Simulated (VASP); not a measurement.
# SiRu (Pm-3m) in VASP: notebook, part 2 of 2

VASP 6.6.1. Earlier steps stand in the parts before.

### 4 Single point, LDA

This run uses another cell than the first one, of 12.40 Å³/atom, 1.024 times its volume.

Input file INCAR:

```
SYSTEM = SiRu
PREC = Accurate ; ENCUT = 520
EDIFF = 1E-7 ; ISMEAR = 0
SIGMA = 0.1 ; LREAL = .FALSE.
LASPH = .TRUE. ; NELM = 100
ALGO = Fast ; ISIF = 2
LWAVE = .FALSE. ; LCHARG = .TRUE.
GGA = CA ; LELF = .TRUE.
LVHAR = .TRUE. ; NBANDS = 16
```

Input file KPOINTS:

```
regular mesh
0
G
  6 6 6
  0 0 0
```

Input file POSCAR:

```
SiRu
1.0
    2.9161240700      0.0000000000      0.0000000000
    0.0000000000      2.9161240700      0.0000000000
    0.0000000000      0.0000000000      2.9161240700
Si Ru
1 1
Direct
    0.5000000000      0.5000000000      0.5000000000
    0.0000000000      0.0000000000      0.0000000000
```

Potentials or basis: VASP PAW LDA potentials, release 64 (Si, Ru_pv).

Command:

```sh
> cat potpaw_LDA.64/Si/POTCAR potpaw_LDA.64/Ru_pv/POTCAR > POTCAR
> mpirun -np 1 vasp_std > vasp.out
```

OUTCAR:

```text
SYSTEM = SiRu
   PREC = Accurate
   ENCUT = 520
   EDIFF = 1E-7
   ISMEAR = 0
   LREAL = .FALSE.
   LASPH = .TRUE.
   NELM = 100
   ISIF = 2
   GGA = CA

 ion  position               nearest neighbor table
   1  0.500  0.500  0.500-   2 2.53   2 2.53   2 2.53   2 2.53   2 2.53   2 2.53   2 2.53   2 2.53

   2  0.000  0.000  0.000-   1 2.53   1 2.53   1 2.53   1 2.53   1 2.53   1 2.53   1 2.53   1 2.53

  LATTYP: Found a simple cubic cell.
 ALAT       =     2.9161240700

  Lattice vectors:

 A1 = (   2.9161240700,   0.0000000000,   0.0000000000)
 A2 = (   0.0000000000,   2.9161240700,   0.0000000000)
 A3 = (   0.0000000000,   0.0000000000,   2.9161240700)

Analysis of symmetry for initial positions (statically):
=====================================================================
 Subroutine PRICEL returns:
 Original cell was already a primitive cell.

 Routine SETGRP: Setting up the symmetry group for a
 simple cubic supercell.

 Subroutine GETGRP returns: Found 48 space group operations
 (whereof 48 operations were pure point group operations)
 out of a pool of 48 trial point group operations.

The static configuration has the point symmetry O_h .

Analysis of symmetry for dynamics (positions and initial velocities):
=====================================================================
 Subroutine PRICEL returns:
 Original cell was already a primitive cell.

 Routine SETGRP: Setting up the symmetry group for a
 simple cubic supercell.

 Subroutine GETGRP returns: Found 48 space group operations
 (whereof 48 operations were pure point group operations)
 out of a pool of 48 trial point group operations.

The dynamic configuration has the point symmetry O_h .

 Subroutine INISYM returns: Found 48 space group operations
 (whereof 48 operations are pure point group operations),
 and found     1 'primitive' translations

----------------------------------------------------------------------------------------

                                     Primitive cell

[... 107 lines left out ...]
  Fermi-wavevector in a.u.,A,eV,Ry     =   1.471272  2.780301 29.451737  2.164642
  Thomas-Fermi vector in A             =   2.586428
   LORBIT       =      0    0 simple, 1 ext, 2 COOP (PROOUT), +10 PAW based schemes
   GGA     = CA    functional components
   LHFCALC =     F    Hartree Fock is set to
   AEXX    =    0.0000 exact exchange contribution
   IVDW    =     0    specifies the selected vdW correction
   LEPSILON=     F    determine dielectric tensor
   LRPA    =     F    only Hartree local field effects (RPA)
 non-spin polarized calculation
 RMM-DIIS sequential band-by-band and
 Gauss-broadening in eV      SIGMA  =   0.10
  energy-cutoff  :      520.00
  volume of cell :       24.80
 maximum number of plane-waves:       691
 NGX is ok and might be reduce to    24
   NGX = 11   NGY = 11   NGZ = 11

 number of electron      18.0000002 magnetization

 Free energy of the ion-electron system (eV)
  ---------------------------------------------------
  ext. energy  EPLUGINS =         0.00000000
  ---------------------------------------------------
  free energy    TOTEN  =       -18.06808831 eV

  energy without entropy =      -18.06427792  energy(sigma->0) =      -18.06618312

 E-fermi :  13.8486     XC(G=0): -13.4197

 val. band max:       13.8266061180   @ k =   0.5000   0.3333   0.3333
 cond. band min:      13.9707511407   @ k =   0.5000   0.5000   0.0000
 fundamental gap:      0.1441450227
 Fermi energy:        13.8485863874

 k-point     1 :       0.0000    0.0000    0.0000
  band No.  band energies     occupation
      1     -29.3580      2.00000
      2     -29.3580      2.00000
      3     -29.3580      2.00000
      4       0.1950      2.00000
      5       8.1593      2.00000
      6       8.1593      2.00000
[... 357 lines left out ...]
      3     -29.5704      2.00000
      4       6.2498      2.00000
      5       6.2498      2.00000
      6       6.2498      2.00000
[... 8 lines left out ...]
     15      19.8227      0.00000
     16      25.1451      0.00000

------------------------ aborting loop because EDIFF is reached ----------------------------------------

  FORCE on cell =-STRESS in cart. coord.  units (eV):
  Direction    XX          YY          ZZ          XY          YZ          ZX
  --------------------------------------------------------------------------------------
  -------------------------------------------------------------------------------------
  Total       -0.8119953     -0.8119953     -0.8119953      0.0000000      0.0000000     -0.0000000
  in kB      -52.4621548    -52.4621548    -52.4621548      0.0000000      0.0000000     -0.0000000
  external PRESSURE =     -52.4621548 kB  Pullay stress =       0.0000000 kB

 VOLUME and BASIS-vectors are now :
 -----------------------------------------------------------------------------
  energy-cutoff  :      520.00
  volume of cell :       24.80
      direct lattice vectors                 reciprocal lattice vectors
     2.916124070  0.000000000  0.000000000     0.342920938  0.000000000  0.000000000
     0.000000000  2.916124070  0.000000000     0.000000000  0.342920938  0.000000000
     0.000000000  0.000000000  2.916124070     0.000000000  0.000000000  0.342920938

 POSITION                                       TOTAL-FORCE (eV/Angst)
 -----------------------------------------------------------------------------------
      1.45806      1.45806      1.45806         0.000000      0.000000      0.000000
      0.00000      0.00000      0.00000         0.000000      0.000000      0.000000
 -----------------------------------------------------------------------------------
    total drift:                                0.000000      0.000000      0.000000

  FREE ENERGIE OF THE ION-ELECTRON SYSTEM (eV)
  ---------------------------------------------------
  free  energy   TOTEN  =       -18.0680883121 eV

  energy  without entropy=      -18.0642779184  energy(sigma->0) =      -18.06618312
```

OSZICAR:

```text
N       E                     dE             d eps       ncg     rms          rms(c)
DAV:   1     0.125774978547E+03    0.12577E+03   -0.10077E+04   648   0.112E+03
DAV:   2    -0.166833728736E+02   -0.14246E+03   -0.13746E+03   752   0.312E+02
DAV:   3    -0.188077543743E+02   -0.21244E+01   -0.21208E+01   760   0.402E+01
DAV:   4    -0.188168129321E+02   -0.90586E-02   -0.90578E-02   816   0.294E+00
DAV:   5    -0.188169155179E+02   -0.10259E-03   -0.10254E-03   808   0.260E-01    0.170E+01
RMM:   6    -0.181841392459E+02    0.63278E+00   -0.20936E+00   657   0.115E+01    0.446E+00
RMM:   7    -0.180945107023E+02    0.89629E-01   -0.18520E-01   648   0.358E+00    0.372E+00
RMM:   8    -0.180685002242E+02    0.26010E-01   -0.48229E-02   680   0.165E+00    0.306E-01
RMM:   9    -0.180680872047E+02    0.41302E-03   -0.43007E-03   724   0.539E-01    0.217E-01
RMM:  10    -0.180681038062E+02   -0.16602E-04   -0.68728E-04   726   0.229E-01    0.567E-02
RMM:  11    -0.180680871249E+02    0.16681E-04   -0.18225E-04   733   0.111E-01    0.284E-02
RMM:  12    -0.180680878026E+02   -0.67770E-06   -0.31414E-05   751   0.456E-02    0.139E-02
RMM:  13    -0.180680882491E+02   -0.44653E-06   -0.49888E-06   772   0.188E-02    0.497E-03
RMM:  14    -0.180680883393E+02   -0.90184E-07   -0.14738E-06   742   0.980E-03    0.346E-03
RMM:  15    -0.180680883121E+02    0.27211E-07   -0.31202E-07   567   0.445E-03
   1 F= -.18068088E+02 E0= -.18066183E+02  d E =-.381039E-02
```

Wall time 3.3 s (1 thread of Intel Xeon 6975P-C (Granite Rapids), shared host); peak memory 0.12 GiB.

What came out:

* Free energy: -18.0681 eV
* Pressure: -5.2 GPa
* Band gap on the k mesh: none (metal or under the smearing width)

### 5 Overview

| task | cell | k mesh | cutoff (eV) | gap on the mesh (eV) | pressure (GPa) |
| --- | --- | --- | --- | --- | --- |
| single point | Pm-3m, 12.11 Å³/atom | 14 × 14 × 14 | 520 | none | 0.7 |
| relaxation of cell and atoms | relaxed | 14 × 14 × 14 | 600 | none | 0.0 |
| single point | Pm-3m, 12.4 Å³/atom | 6 × 6 × 6 | 520 | none | -5.2 |

Alike in all rows: level LDA; potentials or basis VASP PAW LDA potentials, release 64 (Si, Ru_pv); no spin polarisation; smearing gaussian 0.1 eV.

Total energies depend on the potentials used, so only differences within one code and one set of settings carry meaning.
